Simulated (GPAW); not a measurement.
# SiRu (Pm-3m) in GPAW: equation of state

Aim: energy against volume of SiRu in PBE, for its equilibrium volume and stiffness.

All numbers are computed with GPAW 26.7.0; they aren't measurements. Logs are shortened: lines on timing, memory, paths and dates and some standing lists are left out, and cuts for length are marked. The log counts tension as positive stress, the text compression.

## 1. Starting point

The structure is cubic, space group Pm-3m (No. 221). The conventional cell has a = 2.916 Å, b = 2.916 Å, c = 2.916 Å, α = 90.00°, β = 90.00°, γ = 90.00°. Around Ru (site symmetry m-3m) lie 8 Si at 2.53 Å. Si (site symmetry m-3m) is surrounded by 8 Ru at 2.53 Å.

The cell comes from a database or a generator and needn't be the stable form of this composition.

## 2. Equation of state, PBE

File run.py:

```python
from ase.eos import EquationOfState
from ase.io import Trajectory, read
from ase.units import GPa
from gpaw import GPAW, PW

atoms = read('SiRu.xyz')

traj = Trajectory('eos.traj', 'w')
volumes, energies = [], []
for x in [0.94, 0.96, 0.98, 1.0, 1.02, 1.04, 1.06]:
    a = atoms.copy()
    a.set_cell(atoms.cell * x**(1 / 3), scale_atoms=True)
    calc = GPAW(mode=PW(600),
                xc='PBE',
                kpts={'size': (9, 9, 9), 'gamma': True},
                occupations={'name': 'fermi-dirac', 'width': 0.05},
                nbands=20,
                convergence={'density': 1e-05, 'energy': 1e-05},
                maxiter=150,
                txt=f'eos-{x:.2f}.txt')
    a.calc = calc
    energies.append(a.get_potential_energy(force_consistent=True))
    volumes.append(a.get_volume())
    p = -a.get_stress()[:3].mean() / GPa
    calc.write(f'eos-{x:.2f}.gpw')
    traj.write(a)
    print(f'{x:.2f} {volumes[-1]:10.4f} A^3 {energies[-1]:14.6f} eV {p:9.3f} GPa', flush=True)

v0, e0, B = EquationOfState(volumes, energies, eos='birchmurnaghan').fit()
print(f'V0 = {v0:.4f} A^3, E0 = {e0:.6f} eV, B0 = {B / GPa:.2f} GPa')
```

File SiRu.xyz:

```xyz
2
Lattice="2.9161240700 0.0000000000 0.0000000000 0.0000000000 2.9161240700 0.0000000000 0.0000000000 0.0000000000 2.9161240700" Properties=species:S:1:pos:R:3 pbc="T T T"
Ru     0.0000000000      0.0000000000      0.0000000000
Si     1.4580620350      1.4580620350      1.4580620350
```

Potentials or basis: GPAW PAW data sets (gpaw-data 1.2.1), pw.

Command:

```bash
$ OMP_NUM_THREADS=1 python run.py
```

Output:

```text
__  _  _
 | _ |_)|_||  |
 |__||  | ||/\| - 26.7.0

Input parameters:
  mode=PW(ecut=600.0),
  convergence={'density': 1e-05, 'energy': 1e-05},
  kpts=MonkhorstPack(size=(9, 9, 9), gamma=True),
  maxiter=150,
  nbands=20,
  occupations=Occupations(name='fermi-dirac', width=0.05),
  xc=XC(name='PBE')

Diagonalizing LCAO Hamiltonian
Converting LCAO to pw mode
   .------.
  /|      |
 * |      |
 | |  Si  |
 | .------.
 |/      /
 Ru-----*

Atoms  # Å, Bohr magnetons
|   | symbol |        x |        y |        z |    initial magnetic moments |
|---|--------|----------|----------|----------|-----------------------------|
| 0 |     Ru | 0.000000 | 0.000000 | 0.000000 | ( 0.0000,  0.0000,  0.0000) |
| 1 |     Si | 1.428297 | 1.428297 | 1.428297 | ( 0.0000,  0.0000,  0.0000) |

Unit cell  # Å
| periodic |        x |        y |        z |  lengths |    angles |
|----------|----------|----------|----------|----------|-----------|
|      yes | 2.856595 | 0.000000 | 0.000000 | 2.856595 | 90.000000 |
|      yes | 0.000000 | 2.856595 | 0.000000 | 2.856595 | 90.000000 |
|      yes | 0.000000 | 0.000000 | 2.856595 | 2.856595 | 90.000000 |

Number of symmetries: 48
Symmetry operations  # r_c * U_cc + t_c -> r_c
|    | kind |            matrix            |
|----|------|------------------------------|
|  0 |  E   |  1, 0, 0,  0, 1, 0,  0, 0, 1 |
|  1 |  σ   |  1, 0, 0,  0, 1, 0,  0, 0,-1 |
|  2 |  σ   |  1, 0, 0,  0, 0, 1,  0, 1, 0 |
|  3 |  C4  |  1, 0, 0,  0, 0, 1,  0,-1, 0 |
|  4 |  C4  |  1, 0, 0,  0, 0,-1,  0, 1, 0 |
|  5 |  σ   |  1, 0, 0,  0, 0,-1,  0,-1, 0 |
|  6 |  σ   |  1, 0, 0,  0,-1, 0,  0, 0, 1 |
|  7 |  C2  |  1, 0, 0,  0,-1, 0,  0, 0,-1 |
|  8 |  σ   |  0, 1, 0,  1, 0, 0,  0, 0, 1 |
|  9 |  C2  |  0, 1, 0,  1, 0, 0,  0, 0,-1 |
| 10 |  C3  |  0, 1, 0,  0, 0, 1,  1, 0, 0 |
| 11 |  S6  |  0, 1, 0,  0, 0, 1, -1, 0, 0 |
| 12 |  S6  |  0, 1, 0,  0, 0,-1,  1, 0, 0 |
| 13 |  C3  |  0, 1, 0,  0, 0,-1, -1, 0, 0 |
| 14 |  C4  |  0, 1, 0, -1, 0, 0,  0, 0, 1 |
| 15 |  S4  |  0, 1, 0, -1, 0, 0,  0, 0,-1 |
| 16 |  C3  |  0, 0, 1,  1, 0, 0,  0, 1, 0 |
| 17 |  S6  |  0, 0, 1,  1, 0, 0,  0,-1, 0 |
| 18 |  σ   |  0, 0, 1,  0, 1, 0,  1, 0, 0 |
| 19 |  C4  |  0, 0, 1,  0, 1, 0, -1, 0, 0 |
| 20 |  C2  |  0, 0, 1,  0,-1, 0,  1, 0, 0 |
| 21 |  S4  |  0, 0, 1,  0,-1, 0, -1, 0, 0 |
| 22 |  S6  |  0, 0, 1, -1, 0, 0,  0, 1, 0 |
| 23 |  C3  |  0, 0, 1, -1, 0, 0,  0,-1, 0 |
| 24 |  S6  |  0, 0,-1,  1, 0, 0,  0, 1, 0 |
| 25 |  C3  |  0, 0,-1,  1, 0, 0,  0,-1, 0 |
| 26 |  C4  |  0, 0,-1,  0, 1, 0,  1, 0, 0 |
| 27 |  σ   |  0, 0,-1,  0, 1, 0, -1, 0, 0 |
| 28 |  S4  |  0, 0,-1,  0,-1, 0,  1, 0, 0 |
| 29 |  C2  |  0, 0,-1,  0,-1, 0, -1, 0, 0 |
| 30 |  C3  |  0, 0,-1, -1, 0, 0,  0, 1, 0 |
| 31 |  S6  |  0, 0,-1, -1, 0, 0,  0,-1, 0 |
| 32 |  C4  |  0,-1, 0,  1, 0, 0,  0, 0, 1 |
| 33 |  S4  |  0,-1, 0,  1, 0, 0,  0, 0,-1 |
| 34 |  S6  |  0,-1, 0,  0, 0, 1,  1, 0, 0 |
| 35 |  C3  |  0,-1, 0,  0, 0, 1, -1, 0, 0 |
| 36 |  C3  |  0,-1, 0,  0, 0,-1,  1, 0, 0 |
| 37 |  S6  |  0,-1, 0,  0, 0,-1, -1, 0, 0 |
| 38 |  σ   |  0,-1, 0, -1, 0, 0,  0, 0, 1 |
| 39 |  C2  |  0,-1, 0, -1, 0, 0,  0, 0,-1 |
| 40 |  σ   | -1, 0, 0,  0, 1, 0,  0, 0, 1 |
| 41 |  C2  | -1, 0, 0,  0, 1, 0,  0, 0,-1 |
| 42 |  C2  | -1, 0, 0,  0, 0, 1,  0, 1, 0 |
| 43 |  S4  | -1, 0, 0,  0, 0, 1,  0,-1, 0 |
| 44 |  S4  | -1, 0, 0,  0, 0,-1,  0, 1, 0 |
| 45 |  C2  | -1, 0, 0,  0, 0,-1,  0,-1, 0 |
| 46 |  C2  | -1, 0, 0,  0,-1, 0,  0, 0, 1 |
| 47 |  i   | -1, 0, 0,  0,-1, 0,  0, 0,-1 |

BZ-sampling:
  Number of BZ points: 729
  Number of IBZ points: 35

  Monkhorst-Pack size: [9, 9, 9]
  Monkhorst-Pack shift: [0, 0, 0]

K-points  # in reciprocal-cell coordinates
|     |                                coordinates |     weight |
|-----|--------------------------------------------|------------|
|   0 | (  0.00000000,   0.00000000,   0.00000000) | 0.00137174 |
|   1 | (  0.11111111,   0.00000000,   0.00000000) | 0.00823045 |
|   2 | (  0.11111111,   0.11111111,   0.00000000) | 0.01646091 |
|   3 | (  0.11111111,   0.11111111,   0.11111111) | 0.01097394 |
|   4 | (  0.22222222,   0.00000000,   0.00000000) | 0.00823045 |
|   5 | (  0.22222222,   0.11111111,   0.00000000) | 0.03292181 |
|   6 | (  0.22222222,   0.11111111,   0.11111111) | 0.03292181 |
|   7 | (  0.22222222,   0.22222222,   0.00000000) | 0.01646091 |
|   8 | (  0.22222222,   0.22222222,   0.11111111) | 0.03292181 |
|   9 | (  0.22222222,   0.22222222,   0.22222222) | 0.01097394 |
| ... |                                            |            |
|  34 | (  0.44444444,   0.44444444,   0.44444444) | 0.01097394 |

Plane wave coefficients: 792
Cutoff: 600.0 eV

Spin-components: 1 (collinear spins)
Bands:           20
Projectors:      11
Spin-degeneracy: 2
Datatype:        complex128

Density:
  Valence electrons: 20.0
  Components: 1
  Grid points: [18 18 18]
  Charge: 0.0  # |e|

Potential:
  Grid points: [18 18 18]

species:
  Ru:
    name:    Ruthenium
    Z:       44.0
    valence: 16
    core:    28
    charge:  0.0  # [|e|]
    compensation charges:
      type: gauss
      rc: 0.39  # [Å]
      lmax: 2
    cutoffs:
      filter: 2.16  # [Å]
      core: 1.30  # [Å]
    projectors
    | kind |    occ | energy [eV] | rcut [Å] |
    |------|--------|-------------|----------|
    |   4s |  2.000 |     -76.316 |    1.281 |
    |   5s |  1.000 |      -4.236 |    1.281 |
    |   4p |  6.000 |     -46.423 |    1.286 |
    |   5p |  0.000 |      -0.913 |    1.286 |
    |   4d |  7.000 |      -5.203 |    1.254 |
    |    d |        |      22.008 |    1.254 |

    Using partial waves for Ru as LCAO basis

  Si:
    name:    Silicon
    Z:       14.0
    valence: 4
    core:    10
    charge:  0.0  # [|e|]
    compensation charges:
      type: gauss
      rc: 0.33  # [Å]
      lmax: 2
    cutoffs:
      filter: 1.86  # [Å]
      core: 2.06  # [Å]
    projectors
    | kind |    occ | energy [eV] | rcut [Å] |
    |------|--------|-------------|----------|
    |   3s |  2.000 |     -10.812 |    1.058 |
    |   3p |  2.000 |      -4.081 |    1.058 |
    |    s |        |      16.399 |    1.058 |
    |    p |        |      23.130 |    1.058 |
    |    d |        |       0.000 |    1.058 |

    Using partial waves for Si as LCAO basis

Reference energy: -131131.469233  # eV

eigensolver:
  PPCG
  Converge bands: occupied
  niter=2

density mixing:
  MSR1-Mixer
  Pratt-step length: 0.05
  Maximum mixing coefficient: 0.75
  Old densities: 10
  SVD Regularization: 0.005
  Good broyden scale: 1.0
  Trust region scale: 1.0
  Backstep threshold: 4.0
  History deletion threshold: 6.0
  Fourier metric: weight=20.0, sigma=0.015

occupation numbers:
  Fermi-Dirac:
    width: 0.0500  # eV

poisson solver:
  ecut: 4800.0  # eV

xc functional:
  name: PBE with 2 nearest neighbor stencil

convergence criteria:
- Maximum integral of absolute [dens]ity change: 1e-05 electrons / valence electron
- Maximum [total energy] change in last 3 cyles: 1e-05 eV / valence electron
- Maximum integral of absolute [eigenst]ate change: 4e-08 eV^2 / valence electron
maximum number of iterations: 150

SCF iterations
|iter     | |      energy | eigst |  dens |
|---------|-|-------------|-------|-------|
|iter:   1| |  -16.723307 | +0.53 |       |
|iter:   2| |  -16.451067 | -2.51 | -1.06 |
|iter:   3| |  -15.897260 | -1.84 | -1.13 |
|iter:   4| |  -15.892101 | -3.39 | -1.71 |
|iter:   5| |  -15.893107 | -3.52 | -1.96 |
|iter:   6| |  -15.893335 | -4.91 | -2.77 |
|iter:   7| |  -15.893360 | -5.84 | -3.38 |
|iter:   8| |  -15.893362c| -7.97c| -4.17 |
|iter:   9| |  -15.893362c| -7.59c| -4.65 |
|iter:  10| |  -15.893362c| -8.52c| -5.84c|

Converged in 10 steps
Energy contributions relative to reference atoms: (reference = -131131.469233)

Energy contributions:
  Kinetic:          18.231291
  Coulomb:         -16.066167
  Zero:             -0.273784
  External:          0.000000
  Xc:              -17.782802
  Entropy:          -0.003798
  Spinorbit:         0.000000
  ----------------------------
  Free energy:     -15.895261
  Extrapolated:    -15.893362

dipole moment: (-9.917648, -9.917648, -9.917648)  # |e|*Ang

Fermi level: 14.533
Eigenvalues  # (at kpt = [0.000, 0.000, 0.000])
| band index |      eig [eV] | occ [0-2] |
|------------|---------------|-----------|
|          0 |       -58.570 |     2.000 |
|        ... |               |           |
|          2 |       -28.529 |     2.000 |
|          3 |       -28.529 |     2.000 |
|          4 |         0.733 |     2.000 |
|          5 |         8.834 |     2.000 |
|          6 |         8.834 |     2.000 |
|          7 |        13.471 |     2.000 |
|          8 |        13.471 |     2.000 |
|          9 |        13.471 |     2.000 |
|         10 |        17.248 |     0.000 |
|         11 |        17.248 |     0.000 |
|         12 |        17.248 |     0.000 |
|         13 |        24.046 |     0.000 |
|         14 |        24.046 |     0.000 |
|         15 |        27.127 |     0.000 |
|         16 |        34.135 |     0.000 |
|         17 |        34.136 |     0.000 |
|        ... |               |           |
|         19 |        34.475 |     0.000 |

No gap
No difference between direct/indirect transitions

Stress tensor  # eV/Ang^3
|         x |         y |         z |
|-----------|-----------|-----------|
| -0.169686 |  0.000000 |  0.000000 |
|  0.000000 | -0.169686 |  0.000000 |
|  0.000000 |  0.000000 | -0.169686 |

# Writing to eos-0.94.gpw (mode='')
```

Run time: 100 s. Hardware: 1 thread of Arm Neoverse V1, shared host; peak memory 0.18 GiB.

Results:

```
Equilibrium volume                      : 12.72 Å³/atom
Bulk modulus                            : 257 GPa
Pressure derivative of the bulk modulus : 4.4
```

Energy against volume, from the lowest point:
| volume (Å³/atom) | energy (meV/atom) |
| --- | --- |
| 11.655 | 84.05 |
| 11.903 | 47.58 |
| 12.151 | 22.11 |
| 12.399 | 6.58 |
| 12.647 | 0.00 |
| 12.895 | 1.42 |
| 13.143 | 10.01 |
